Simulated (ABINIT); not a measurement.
Crystal: AlPt3.

```
CELL_PARAMETERS angstrom
3.88993 0.00000 0.00000
0.00000 3.88993 0.00000
0.00000 0.00000 3.88993
ATOMIC_POSITIONS crystal
Pt 0.50000 0.00000 0.50000
Pt 0.50000 0.50000 0.00000
Pt 0.00000 0.50000 0.50000
Al 0.00000 0.00000 0.00000
```

The cell comes from a database or a generator and needn't be the stable form of this composition.

Program: ABINIT 10.8.3 (patched build). Alike in all runs: task single point; potentials or basis JTH PAW PBE v2.0; no spin polarisation; cell as given; k mesh 7 × 7 × 7; cutoff (eV) 517; smearing fermi-dirac 0.05 eV.

Order these runs on this cell by their pressure, lowest first.
A. level AM05
B. level BLYP
C. level PBEsol
D. level RPBE
E. level PW91

A (-3.8 GPa), C (-2.3 GPa), E (6.1 GPa), D (9.0 GPa), B (17.3 GPa).

Caveats: the PAW data sets were made with another functional, which shifts forces and pressure a little.

Runs at the PBE level aren't shown here.

Run times: 5 timed runs behind this (inputs of 4 atoms) needed 39 to 48 s of wall time each (median 46 s), on one thread of Arm Neoverse V1. For example: BLYP single point, 39 s; PBEsol single point, 48 s. Each time covers all that its run computed. The hosts were shared, so the times are rough.
